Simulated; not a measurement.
LaC2:

```
La C
1.0
    -1.96700    1.96700    3.28600
     1.96700   -1.96700    3.28600
     1.96700    1.96700   -3.28600
La C
1 2
Direct
  0.00000 0.00000 0.00000
  0.59700 0.59700 0.00000
  0.40300 0.40300 0.00000
```

Program: an electronic-structure code. Alike in all runs: potentials or basis built-in PAW; cell as given. Hardware: 2 threads of Intel(R) Xeon(R) Platinum 8375C CPU @ 2.90GHz (Ice Lake), with other jobs on the host.

Question: Order these runs on this cell by their wall time, lowest first.
A. task band structure; level r2SCAN; spin SOC, no magnetisation; k mesh 7 × 7 × 7; cutoff (eV) 500; smearing fermi-dirac 0.05 eV; points for each segment of the path 14
B. task single point; level PBE; spin off; k mesh 10 × 10 × 10; cutoff (eV) 420; smearing gaussian 0.019 eV
C. task band structure; level r2SCAN; spin off; k mesh 10 × 10 × 10; cutoff (eV) 500; smearing fermi-dirac 0.05 eV; points for each segment of the path 14

Answer: B (2.8 s), C (9 s), A (38 s).

Caveats: the magnetic or orbital state may not be the lowest (some runs).
